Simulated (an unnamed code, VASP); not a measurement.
# WC: VASP beside the unnamed code

File INCAR:

```
  PREC = Accurate
  ENCUT = 520
  EDIFF = 1E-6
  ISMEAR = 0
  SIGMA = 0.1
  LREAL = False
  LASPH = True
  NELM = 100
  ALGO = Normal
  ISIF = 2
  LWAVE = False
  LCHARG = False
  GGA = PS
  NBANDS = 16
```

The input KPOINTS:

```
Automatic mesh
0
Gamma
  9 9 6
```

Contents of POSCAR:

```
WC
1.0
    2.8958283101      0.0000000000      0.0000000000
   -1.4479141551      2.5078608816      0.0000000000
    0.0000000000      0.0000000000      2.8047234213
W C
1 1
Direct
    0.0000000000      0.0000000000      0.0000000000
    0.3333333300      0.6666666700      0.5000000000
```

Input for the unnamed code:

```yaml
crystal:
  lattice:
    - [2.8958283101, 0.0, 0.0]
    - [-1.4479141551, 2.5078608816, 0.0]
    - [0.0, 0.0, 2.8047234213]
  atoms:
    - { symbol: W, position: [0.0, 0.0, 0.0] }
    - { symbol: C, position: [0.33333333, 0.66666667, 0.5] }
basis:
  ecutwfc: 420
kpoints:
  mp_grid: { grid: [9, 9, 6] }
hamiltonian:
  xc: pbesol
scf:
  occupations: { method: gaussian, width: 0.1 }
output:
  forces: true
  stress: true
  eigenvalues: true
```

Alike in both runs: task single point; functional PBEsol; k mesh 9 × 9 × 6; occupations gaussian, width 0.1 eV; no spin polarisation.

|  | VASP | unnamed code |
| --- | --- | --- |
| version | VASP 6.6.1 | unnamed code |
| potentials or method | VASP PAW PBE potentials, release 64 (W_sv, C) | scalar-relativistic, plane waves, PAW |
| plane-wave cutoff (eV) | 520 | 420 |
| valence electrons in the cell | 18 | 18 |

|  | VASP | unnamed code | unnamed code less VASP |
| --- | --- | --- | --- |
| gap on the k mesh at the Fermi level (eV) | none | none | - |
| pressure (GPa) | 6.0 | 4.6 | -1.35 |
| largest component of the traceless stress (GPa) | 3.08 | 2.80 | -0.284 |

A gap of «none» marks a metal or a gap that the smearing closes. With one functional, cell and mesh, what is left measures potentials, basis and numerics.

Caveats: the k mesh is coarse (spacing up to 0.37 Å⁻¹), so the values aren't converged; the PAW data sets were made with another functional, which shifts forces and pressure a little (VASP). The runs have no spin-orbit coupling, so splittings on W are missing.

Time and hardware:

- unnamed code: 2.9 s of wall time on 1 thread (processor not recorded), started by `dft run input.yaml --threads 1 --pin off --max-ram 1331MiB --backend cpu --events-out ev --progress --plain --runs-dir out`.

Each run was timed once on a shared host, so it is rough. A time includes anything else that the run computed. The unnamed code was a development build. These times show the scale of the cost.
